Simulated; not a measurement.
# InP$_{3}$: moving In off its site

InP$_{3}$, R-3m, a = 7.483 Å, c = 10.108 Å. The structure is a COD entry; whether it is the stable form wasn't checked. The program: r2SCAN, PAW, 500 eV, Γ-centred 6×6×6 mesh on 8 atoms, Gaussian smearing 0.15 eV; no spin polarisation.

```
CELL_PARAMETERS angstrom
3.74150 2.16016 3.36925
-3.74150 2.16016 3.36925
0.00000 -4.32031 3.36925
ATOMIC_POSITIONS crystal
In 0.27025 0.27025 0.27025
In 0.72975 0.72975 0.72975
P 0.79829 0.24470 0.79829
P 0.79829 0.79829 0.24470
P 0.24470 0.79829 0.79829
P 0.20171 0.75530 0.20171
P 0.75530 0.20171 0.20171
P 0.20171 0.20171 0.75530
```

Atom 1 (In) moves by x along the unit vector (0.577, 0.577, 0.577), with its periodic images; all else is held. y is the free energy of the cell over the start, F the force along the path summed over the moved atoms.

```tsv
x (Å)	y (meV)	F (eV/Å)
-0.200	?	?
-0.150	45.3	0.57
-0.100	21.0	0.40
-0.050	5.6	0.21
0.000	0.0	0.00
0.050	5.7	-0.24
0.100	24.4	-0.52
0.150	58.7	-0.86
0.175	82.6	-1.05
0.200	111.5	-1.26
```

Q: Fit y = c2 x² + c3 x³ + c4 x⁴ to the energies of the other rows, give the force constant, and predict energy and force of the missing row.

A: Least squares on the rows shown. y = 2218 x² + 1976 x³ + 4344 x⁴. The force constant is 2 c2 = 4.44 eV/Å² (for all images moving together, not for a lone atom). The force −dy/dx at the missing row is 0.79 eV/Å (computed 0.74). At x = -0.200 the fit asked for gives 79.9 meV. The run gave 78.1 meV, so the fit is 1.8 meV too high, 1.6 % of the span of the series, against an rms of 0.2 meV on the fitted rows. The row lies outside the fitted range. With a term in x⁵ added, a fit to the same known rows predicts 77.0 meV, a smaller miss on the other side.

Cost: 10 runs of about 14 core-minutes in all, on Oxide Virtual Turin-like Processor (Zen 5) (shared hosts).

The energy has a single minimum along the path, at the starting position, so In shows no tendency to move off its site in this direction. The well is clearly asymmetric: a displacement of 0.150 Å costs 58.7 meV on the positive side but 45.3 meV on the negative side, and the forces show the same imbalance. The coordinates explain this. Positive x carries In towards the phosphorus atoms to which it is more closely bound, where Pauli repulsion rises steeply. Negative x stretches this bonding and moves In towards more distant phosphorus across the gap, which resists more softly. The positive cubic term expresses this difference.

The curvature is well supported by the data, whereas the quartic coefficient probably absorbs some higher-order anharmonicity, since adding a fifth-order term reverses the sign of the extrapolation error. The force constant describes In against a rigid phosphorus framework and doesn't by itself give a phonon frequency, because a real mode would also involve phosphorus motion.
